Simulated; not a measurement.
TlBr:

```
CELL_PARAMETERS angstrom
3.98000 0.00000 0.00000
0.00000 3.98000 0.00000
0.00000 0.00000 3.98000
ATOMIC_POSITIONS crystal
Tl 0.00000 0.00000 0.00000
Br 0.50000 0.50000 0.50000
```

Base run:

| Property | Result |
| --- | --- |
| Program | unnamed code |
| Functional | PBE |
| Potentials or basis | all-electron LAPW, scalar-relativistic |
| Cutoff | 136 eV (chosen from the basis error) |
| Basis error allowed | 0.001 eV/atom |
| k mesh | 7 × 7 × 7 |
| Occupations | gaussian, width 0.02 eV |
| Spin | no spin polarisation |

Its results: band gap on the k mesh 2.29 eV, direct; pressure 1.2 GPa.

The run is repeated on the same cell with these changes: functional from PBE to PBEsol; occupations from gaussian, width 0.02 eV to gaussian, width 0.05 eV. What comes out?

Band gap on the k mesh 2.19 eV, direct; pressure -1.2 GPa.

Caveats: spin-orbit coupling is left out, which as a rule narrows the gap of such compounds by several tenths of an eV; an odd mesh through Γ misses points on the zone boundary, where band edges often lie.

Wall times with 2 atoms in the input: PBEsol single point, 8.4 s; PBE single point, 9.3 s. They ran on one thread of Intel Xeon at 2.5 GHz (Skylake/Cascade Lake). The times give a sense of scale, and aren't a controlled comparison. The hosts were shared with other jobs. The program was a development build.
